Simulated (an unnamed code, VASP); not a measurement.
W in VASP and in the unnamed code

File INCAR:

```
SYSTEM = W
  PREC = Accurate
  ENCUT = 600
  EDIFF = 1E-6
  ISMEAR = 0
  SIGMA = 0.1
  LREAL = .False.
  LASPH = .True.
  NELM = 60
  ALGO = Normal
  ISIF = 3
  LWAVE = .False.
  LCHARG = .False.
  GGA = PE
  IBRION = 2
  NSW = 100
  EDIFFG = -0.005
```

Contents of KPOINTS:

```
Automatic mesh
0
Gamma
  18 18 18
  0 0 0
```

POSCAR

```
W
1.0
    0.0000000000     -2.0300000000     -2.0300000000
    2.0300000000      0.0000000000     -2.0300000000
    2.0300000000     -2.0300000000      0.0000000000
W
1
Direct
    0.0000000000      0.0000000000      0.0000000000
```

Input for the unnamed code:

```yaml
crystal:
  lattice:
    - [0.0, 2.03, 2.03]
    - [2.03, 0.0, 2.03]
    - [2.03, 2.03, 0.0]
  atoms:
    - { symbol: W, position: [0.0, 0.0, 0.0] }
basis:
  ecutwfc: 420
kpoints:
  mp_grid: { grid: [18, 18, 18] }
hamiltonian:
  xc: pbe
scf:
  occupations: { method: gaussian, width: 0.1 }
output:
  forces: true
  stress: true
  eigenvalues: true
  write_density: true
  write_potential: true
  elf: true
  volumetric_format: npy
relax:
  adjacent_minimum: "off"
  f_tol: 0.005
  max_steps: 80
  cell: { stress_tol: 0.05 }
```

This isn't the form of W at room conditions, which is bcc.

Alike in both runs: task relaxation of cell and atoms; functional PBE; k mesh 18 × 18 × 18; occupations gaussian, width 0.1 eV; no spin polarisation.

```csv
,VASP,unnamed code
version,VASP 6.6.1,unnamed code
potentials or method,"VASP PAW PBE potentials, release 64 (W_sv)","scalar-relativistic, plane waves, PAW"
plane-wave cutoff (eV),600,420
valence electrons in the cell,14,14
```

```tsv
	VASP	unnamed code	unnamed code less VASP
gap on the k mesh at the Fermi level, each at its own relaxed structure (eV)	none	none	-
relaxed volume (Å³/atom)	16.48	16.45	-0.032
relaxed cell length with the largest relative difference (Å)	2.856	2.855	-0.0019
energy change over the relaxation (meV/atom)	-3	-4	-0.8
```

A gap of «none» marks a metal or a gap that the smearing closes.

The runs have no spin-orbit coupling, so splittings on W are missing.

Time and hardware:

|  | VASP | unnamed code |
| --- | --- | --- |
| wall time | not given | 15 s |
| run on | 1 core | 1 thread |
| processor | AMD EPYC 9R45 (Zen 5) | virtual AMD Turin (Zen 5) |
| launch command | `mpirun -np 1 vasp_std > vasp.out` | `dft run input.yaml --threads 1 --pin off --max-ram 2560MiB --backend cpu --events-out ev --progress --plain --runs-dir out` |

Each run was timed once on a host shared with other jobs, which can slow it. The unnamed code's time covers its whole relaxation, of 5 steps. The unnamed code was a development build.
